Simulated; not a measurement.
**Run, Li$_{2}$ZnSnSe$_{4}$**

Input file of the program:

```yaml
crystal:
  lattice:
    - [6.74463, 0.0, 0.0]
    - [0.0, 7.093222, 0.0]
    - [-0.007325, 0.0, 8.397896]
  atoms:
    - { symbol: Li, position: [0.375, 0.159, 0.358] }
    - { symbol: Li, position: [0.875, 0.841, 0.858] }
    - { symbol: Li, position: [0.371, 0.6693, 0.092] }
    - { symbol: Li, position: [0.871, 0.3307, 0.592] }
    - { symbol: Zn, position: [0.36664, 0.67509, 0.61002] }
    - { symbol: Zn, position: [0.86664, 0.32491, 0.11002] }
    - { symbol: Sn, position: [0.86643, 0.82667, 0.35889] }
    - { symbol: Sn, position: [0.36643, 0.17333, 0.85889] }
    - { symbol: Se, position: [0.48956, 0.8181, 0.36109] }
    - { symbol: Se, position: [0.98956, 0.1819, 0.86109] }
    - { symbol: Se, position: [0.48933, 0.343, 0.61073] }
    - { symbol: Se, position: [0.98933, 0.657, 0.11073] }
    - { symbol: Se, position: [0.48955, 0.83501, 0.8544] }
    - { symbol: Se, position: [0.98955, 0.16499, 0.3544] }
    - { symbol: Se, position: [0.997, 0.67102, 0.60871] }
    - { symbol: Se, position: [0.497, 0.32898, 0.10871] }
  symmetry: { tolerance: 0.0003 }
kpoints:
  mp_grid: { grid: [4, 4, 3], shift: [0, 0, 0] }
magnetization:
  spin_polarized: false
scf:
  occupations: { method: fermi_dirac, width: 0.0909 }
  lower_state_search: "off"
  max_iter: 200
hamiltonian:
  pseudopotentials: { kind: paw }
  xc: r2scan
basis:
  ecutwfc: 500
  fft_grid_basis: typed
output:
  forces: true
  stress: true
  eigenvalues: true
  populations: true
  elf: true
  write_potential: true
  volumetric_format: npy
  dos:
    e_range: [-12, 8]
    de: 0.05
    projected: { site_lists: { Li: [Li], Se: [Se], Sn: [Sn], Zn: [Zn] } }
checkpoint:
  read: saved_state
```

The run starts from an earlier solution of this cell. 

Parts of the output:

```
SCF iter   1: F=-63389.3152 eV  Δρ=6.48e-4  dr2=1.03e-3  dr2_τ=8.57e-5
SCF iter   2: F=-63389.3155 eV  Δρ=3.56e-4  dr2=3.30e-4  dr2_τ=2.00e-5
SCF iter   3: F=-63389.3155 eV  Δρ=1.23e-4  dr2=4.63e-5  dr2_τ=8.25e-7
SCF iter   4: F=-63389.3156 eV  Δρ=4.48e-5  dr2=9.25e-6  dr2_τ=1.59e-7
SCF iter   5: F=-63389.3156 eV  Δρ=1.42e-5  dr2=9.28e-7  dr2_τ=4.00e-8
SCF iter   6: F=-63389.3156 eV  Δρ=4.99e-6  dr2=8.50e-8  dr2_τ=4.31e-9
Free energy (F): -63389.3156 eV
Harris-Foulkes:  -63389.3156 eV  (|F-HF|=1.31e-7)
Internal energy: -63389.3156 eV  (E = F + TS)
E sigma→0 (E₀):  -63389.3156 eV
Entropy (-TS):    0.0000 eV (-0.000 meV/atom)
Fermi energy:    5.5787 eV
--- Per-component energies (eV) ---
  E_band       = -4126.3505
  E_kinetic    = 1673.5324
  E_local      = -29205.9877  (includes V_loc(G=0)·N_el)
  E_nonlocal   = -3723.5510
  E_hartree    = 14128.6295
  E_xc         = -1823.3929
  E_vxc        = -1219.4180  (∫ρ·V_xc dr)
  E_paw        = -27516.2413  (= ΣΔE_a)
  E_vpaw       = 27.5446  (= ΣTr[D̂ρ^β])
  E_aug_tail   = -0.0022  (compensation charges beyond the density's cutoff)
  E_vtau       = 64.2716  (kinetic-family band-sum trace: ∫τ·v_τ [+ j·A + Jᵃ·Aᵃ] dr)
  E_ewald      = -16909.2896
  E_core_change = -13.0128  (= ΣΔE_core)
  E_smearing   =  0.0000  (= −TS)
--- Forces (eV/Å), atoms counted from 1 ---
  atom   1  Li    -0.0637     0.0055     0.0590
  atom   2  Li    -0.0637    -0.0055     0.0590
  atom   3  Li    -0.0623    -0.0884     0.3325
  atom   4  Li    -0.0623     0.0884     0.3325
  atom   5  Zn     0.0079    -0.0226    -0.0071
  atom   6  Zn     0.0079     0.0226    -0.0071
  atom   7  Sn    -0.0027    -0.0105    -0.0876
  atom   8  Sn    -0.0027     0.0105    -0.0876
  atom   9  Se    -0.1018    -0.1187     0.0241
  atom  10  Se    -0.1018     0.1187     0.0241
  atom  11  Se    -0.0570     0.1367    -0.0036
  atom  12  Se    -0.0570    -0.1367    -0.0036
  atom  13  Se     0.0833    -0.0202    -0.3439
  atom  14  Se     0.0833     0.0202    -0.3439
  atom  15  Se     0.1962    -0.0835     0.0266
  atom  16  Se     0.1962     0.0835     0.0266
--- Stress (GPa, compression-positive) ---
       -0.4596       0.0000      -0.1304
        0.0000      -0.3283       0.0000
       -0.1304       0.0000      -0.3487
  P = ⅓ Tr σ = -0.3788 GPa (-3.788 kbar)
```

Absolute energies hang on the potentials; compare differences alone.

Origin: a database entry at a rescaled volume.

Timing: the run behind this (16 atoms in its input) needed 2.1 min on one thread (processor not recorded). The program was a development build.
